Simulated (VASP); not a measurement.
The system is Ti2AlN.

```
Ti Al N
1.0
     2.98003    0.00000    0.00000
    -1.49002    2.58078    0.00000
     0.00000    0.00000   13.62440
Ti Al N
4 2 2
Direct
  0.33333 0.66667 0.08584
  0.66667 0.33333 0.58584
  0.66667 0.33333 0.91416
  0.33333 0.66667 0.41416
  0.33333 0.66667 0.75000
  0.66667 0.33333 0.25000
  0.00000 0.00000 0.00000
  0.00000 0.00000 0.50000
```

The cell comes from a database or a generator and needn't be the stable form of this composition.

* Program: VASP 6.6.1
* Task: relaxation of cell and atoms
* Functional: PBEsol
* Potentials or basis: VASP PAW PBE potentials, release 64 (Ti_sv, Al, N)
* Cutoff: 600 eV
* k mesh: 12 × 12 × 2
* Occupations: gaussian, width 0.02 eV
* Spin: no spin polarisation

At the start: pressure -3.6 GPa; volume 13.10 Å³/atom.

How do energy, volume and symmetry change on relaxing?

Over 10 steps the energy falls by 3.6 meV/atom and the volume is 12.88 Å³/atom (-1.7 %); space group P6_3/mmc (No. 194, to 0.05 Å).

Step by step:
| step | energy change (eV) | largest force (eV/Å) | pressure (GPa) | volume (Å³) |
| --- | --- | --- | --- | --- |
| 1 | 0.0000 | 0.3992 | -3.60 | 104.78 |
| 2 | 0.0243 | 0.4633 | 5.66 | 100.38 |
| 3 | -0.0285 | 0.0575 | 0.12 | 102.88 |
| 4 | -0.0285 | 0.0504 | 0.20 | 102.84 |
| 5 | -0.0290 | 0.0056 | 0.10 | 102.98 |
| 6 | -0.0290 | 0.0093 | 0.06 | 103.02 |
| 7 | -0.0290 | 0.0071 | 0.05 | 103.02 |
| 8 | -0.0290 | 0.0056 | 0.06 | 103.01 |
| 9 | -0.0290 | 0.0070 | -0.06 | 103.07 |
| 10 | -0.0290 | 0.0007 | -0.01 | 103.04 |

Final structure:
```cif
data_structure
_symmetry_space_group_name_H-M 'P 1'
_symmetry_Int_Tables_number 1
_cell_length_a 2.9629
_cell_length_b 2.9629
_cell_length_c 13.5538
_cell_angle_alpha 90.000
_cell_angle_beta 90.000
_cell_angle_gamma 120.000
_cell_volume 103.04
loop_
_atom_site_label
_atom_site_type_symbol
_atom_site_fract_x
_atom_site_fract_y
_atom_site_fract_z
_atom_site_occupancy
Ti1 Ti 0.33333 0.66667 0.08502 1
Ti2 Ti 0.66667 0.33333 0.58502 1
Ti3 Ti 0.66667 0.33333 0.91498 1
Ti4 Ti 0.33333 0.66667 0.41498 1
Al1 Al 0.33333 0.66667 0.75000 1
Al2 Al 0.66667 0.33333 0.25000 1
N1 N 0.00000 0.00000 0.00000 1
N2 N 0.00000 0.00000 0.50000 1
```

Caveat: the PAW data sets were made with another functional, which shifts forces and pressure a little.

The PBEsol cell relaxation behind this (8 atoms in its input) took 8.8 min (wall time) on one MPI rank of Intel Xeon 6975P-C (Granite Rapids). Launch command: `mpirun -np 1 vasp_std > vasp.out`. The host was shared with other jobs, which can slow a run.
